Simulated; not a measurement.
## What settings do to one calculation: (110) slab of diamond, 18.8 Å thick as cut, ended by H

unnamed code (PAW, plane waves), atoms fixed. The base input:

```yaml
crystal:
  lattice:
    - [1.776901, -1.776901, 0.000000]
    - [0.000000, 0.000000, 3.553803]
    - [-24.286916, -24.286916, 0.000000]
  atoms:
    - { symbol: C, position: [0.013870, 0.001875, 0.666053] }
    - { symbol: C, position: [0.988792, 0.979792, 0.521966] }
    - { symbol: C, position: [0.995681, 0.974080, 0.372800] }
    - { symbol: C, position: [0.011946, 0.019799, 0.225401] }
    - { symbol: C, position: [0.004044, 0.255792, 0.774869] }
    - { symbol: C, position: [0.997224, 0.233424, 0.625671] }
    - { symbol: C, position: [0.025230, 0.263821, 0.483177] }
    - { symbol: C, position: [0.055159, 0.279202, 0.336905] }
    - { symbol: C, position: [0.029795, 0.027890, 0.737102] }
    - { symbol: C, position: [0.004188, 0.022362, 0.592165] }
    - { symbol: C, position: [0.014233, 0.937025, 0.445227] }
    - { symbol: C, position: [0.997087, 0.984047, 0.298471] }
    - { symbol: C, position: [0.011348, 0.256140, 0.700722] }
    - { symbol: C, position: [0.052594, 0.263812, 0.554886] }
    - { symbol: C, position: [0.982859, 0.270694, 0.411694] }
    - { symbol: C, position: [0.960488, 0.254609, 0.261261] }
    - { symbol: C, position: [0.468609, 0.515767, 0.771934] }
    - { symbol: C, position: [0.490160, 0.524988, 0.626889] }
    - { symbol: C, position: [0.481842, 0.482471, 0.482097] }
    - { symbol: C, position: [0.509166, 0.531150, 0.334333] }
    - { symbol: C, position: [0.546500, 0.741172, 0.737232] }
    - { symbol: C, position: [0.512856, 0.758830, 0.591375] }
    - { symbol: C, position: [0.499425, 0.747133, 0.442228] }
    - { symbol: C, position: [0.501393, 0.745996, 0.299193] }
    - { symbol: C, position: [0.501542, 0.450186, 0.701538] }
    - { symbol: C, position: [0.533553, 0.521062, 0.554460] }
    - { symbol: C, position: [0.499612, 0.505169, 0.407174] }
    - { symbol: C, position: [0.513993, 0.501582, 0.257786] }
    - { symbol: C, position: [0.460209, 0.733094, 0.667324] }
    - { symbol: C, position: [0.470363, 0.775948, 0.518533] }
    - { symbol: C, position: [0.513501, 0.757270, 0.367520] }
    - { symbol: C, position: [0.489047, 0.748470, 0.222852] }
    - { symbol: H, position: [0.982407, 0.164810, 0.200383] }
    - { symbol: H, position: [0.985047, 0.085789, 0.804483] }
    - { symbol: H, position: [0.505959, 0.714193, 0.802435] }
    - { symbol: H, position: [0.453565, 0.577257, 0.194641] }
kpoints:
  mp_grid: { grid: [4, 3, 1] }
hamiltonian:
  xc: pbesol
scf:
  occupations: { method: fermi_dirac, width: 0.01 }
output:
  forces: true
  eigenvalues: true
  stress: true
  populations: true
```

Command:

```sh
dft run in.yaml --threads 7 --pin off --max-ram 13300MiB --runs-dir r --events-out ev --progress --plain
```

It converged in 8 iterations and 6.8 s of wall time on 7 threads of a Neoverse-V2 processor, on a host shared with other runs; peak host memory 1.3 GiB; largest force component 10.34 eV/Å, pressure 5.09 GPa. The cutoff was the default, 420 eV. The base isn't a converged reference: it has few k points, and its atoms are unrelaxed, some of them close together. Each run below changes the keys shown and caps the iterations.

| run | changed | ending | iterations | free energy less the base (meV per atom) | rms change of forces (eV/Å) | change of pressure (GPa) | wall time (s, shared host) |
| --- | --- | --- | --- | --- | --- | --- | --- |
| 1 | xc_grid 2 (2 is the default), mixing algorithm anderson, width 0.1 eV, max_iter 90 | converged | 8 | 0.0 | 0.002 | 0.00 | 3.4 CPU |
| 2 | dispersion d4, max_iter 70 | converged | 8 | other zero | 0.016 | -1.65 | 4 CPU |
| 3 | xc pbe0, dr2_threshold 1e-05, max_iter 80 | converged | 26 | other zero | 0.428 | -2.11 | 98 CPU |
| 4 | dr2_threshold 0.01, max_iter 90 | converged | 6 | 0.0 | 0.000 | 0.00 | 3.6 CPU |
| 5 | occupations fixed, max_iter 50 | converged | 8 | 0.0 | 0.000 | 0.00 | 3.3 CPU |
| 6 | xc_grid 3 (2 is the default), width 0.001 eV, dispersion rvv10, max_iter 80 | refused | – | – | – | – | – |

«Other zero»: another functional, charge or dispersion term moves the zero of energy, so the difference says nothing of accuracy.

Runs with exact exchange count the iterations of all their loops.

Which changes leave the result alone, and which of the same physical model moves the forces most?

The forces move by under 0.002 eV/Å in runs 1, 4, 5. Among the runs with the same functional, charge and dispersion term, none moves them by over 0.01 eV/Å.

Why did some runs give no result?

- run 6: inconsistent input (hamiltonian.dispersion, hamiltonian.xc): `dispersion: rvv10` has no transferable b for PBE exchange — Sabatini et al. (2013) fitted b=6.3 to rPW86, and the PBE refits of Peng & Perdew (2017) are task-dependent (b=6.6 S22 / b=10.0 layered). …
